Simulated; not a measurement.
ThTe: single run

Input:

```yaml
crystal:
  lattice:
    - [3.852024, 0.0, 0.0]
    - [0.0, 3.852024, 0.0]
    - [0.0, 0.0, 3.852024]
  atoms:
    - { symbol: Th, position: [0.0, 0.0, 0.0] }
    - { symbol: Te, position: [0.5, 0.5, 0.5] }
  symmetry: { detect: false }
kpoints:
  mp_grid: { grid: [5, 5, 5], shift: [0, 0, 0] }
magnetization:
  spin_polarized: false
scf:
  occupations: { method: fermi_dirac }
  initial_density: { chi_scale: 0.3 }
hamiltonian:
  pseudopotentials: { kind: paw }
  xc: pbe
basis:
  ecutwfc: 420
output:
  forces: true
  stress: true
  eigenvalues: true
```

The command:

```bash
dft run input.yaml --threads 1 --pin off --max-ram 2560MiB --backend cpu --events-out ev --progress --plain --runs-dir out
```

Origin of the cell: a database entry, scaled a little.

The smearing width isn't typed, so it takes its default of 0.1 eV.

Output (shortened):

```
SCF iter   1: F=—  HF=-20222.318066 eV  Δρ=1.38e-1  dr2=3.15e1
SCF iter   2: F=—  HF=-20218.740356 eV  Δρ=8.99e-2  dr2=1.33e1
SCF iter   3: F=—  HF=-20216.207425 eV  Δρ=3.77e-2  dr2=1.70e0
SCF iter   4: F=—  HF=-20215.882776 eV  Δρ=1.66e-2  dr2=2.49e-1
SCF iter   5: F=—  HF=-20215.800798 eV  Δρ=1.70e-3  dr2=2.04e-3
SCF iter   6: F=—  HF=-20215.800604 eV  Δρ=3.86e-4  dr2=1.08e-4
SCF iter   7: F=—  HF=-20215.800591 eV  Δρ=8.23e-5  dr2=6.35e-6
SCF iter   8: F=—  HF=-20215.800615 eV  Δρ=1.54e-5  dr2=1.31e-7
SCF iter   9: F=-20215.800615 eV  HF=-20215.800615 eV  Δρ=3.11e-6  dr2=6.96e-9
SCF 1 converged in 9 iterations: F = -20215.800615 eV  dr2 = 6.96e-9
SCF converged after 9 iterations
Free energy (F): -20215.800615 eV
Harris-Foulkes:  -20215.800615 eV  (|F-HF|=2.85e-9)
Internal energy: -20215.736882 eV  (E = F + TS)
E sigma→0 (E₀):  -20215.768749 eV
Entropy (-TS):   -0.063733 eV (-31.867 meV/atom)
Fermi energy:    15.273001 eV
--- Per-component energies (eV) ---
  E_band       = -183.198554
  E_kinetic    = 407.211719
  E_local      = -1369.194756  (includes V_loc(G=0)·N_el)
  E_nonlocal   = -151.845879
  E_hartree    = 820.742921
  E_xc         = -514.032659
  E_vxc        = -283.164729  (∫ρ·V_xc dr)
  E_paw        = -16711.762175  (= ΣΔE_a)
  E_vpaw       = -427.691321  (= ΣTr[D̂ρ^β])
  E_aug_tail   = -0.000180  (compensation charges beyond the density's cutoff)
  E_ewald      = -2696.855873
  E_smearing   = -0.063733  (= −TS)
  Σ components = -20215.800615   (vs F -20215.800615, Δ=0.00e0)
--- Forces (eV/Å), atoms counted from 1 ---
  atom   1  Th     0.000000     0.000000     0.000000
  atom   2  Te     0.000000     0.000000    -0.000000
  max |Σ_I F_I| component: 4.15e-7 eV/Å
--- Stress (GPa, compression-positive) ---
        0.257162       0.000000       0.000000
        0.000000       0.257164      -0.000000
        0.000000      -0.000000       0.257164
  P = ⅓ Tr σ = 0.2572 GPa (2.572 kbar)
```

Caveats: no spin-orbit coupling, though heavy elements are present; the k mesh is coarse if the cell is a metal.

It ran for 9.7 s on 1 thread of Arm Neoverse V2, on a shared host, peak memory 0.38 GiB, from the program's own first density.
